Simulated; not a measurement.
Runs of the program on C. The cell holds a slab with vacuum, 4 atoms: a = 2.456 Å, b = 2.456 Å, c = 24.134 Å, α = 90.00°, β = 90.00°, γ = 120.00°. The slab is cut from a database's or a generator's crystal, which needn't be the stable form of the element.

```tsv
task	level	cutoff (eV)	V0 of scaled cells (Å³/atom)	B0 (GPa)	largest force (eV/Å)
band structure	PBEsol	483	-	-	0.02
equation of state	LDA	-	31.08	81	-
equation of state	r2SCAN	-	(b)	80	-
band structure	r2SCAN	482	-	-	0.02
equation of state	PBEsol	-	31.64	(a)	-
band structure	LDA	486	-	-	0.02
```

Alike in all rows: potentials or basis all-electron LAPW, scalar-relativistic; no spin polarisation; cell as given; k mesh 12 × 12 × 2; smearing fermi-dirac 0.05 eV; basis error allowed 0.002 eV/atom.

Question: Estimate the missing entries.

Answer: (a) 78; (b) 31.50.

Caveats: the cell was scaled at fixed shape and fractional positions, which overstates the stiffness of a crystal with free parameters, most of all of layers and chains (some runs).

Not every run made on this cell is shown here.

Timing: 6 timed runs behind this (inputs of 4 atoms) took 25 s to 3.1 min of wall time each (median 86 s), on 2 threads of Arm Neoverse V2 or Intel Xeon Platinum 8375C (Ice Lake). The hosts were shared with other jobs. The program was a development build.
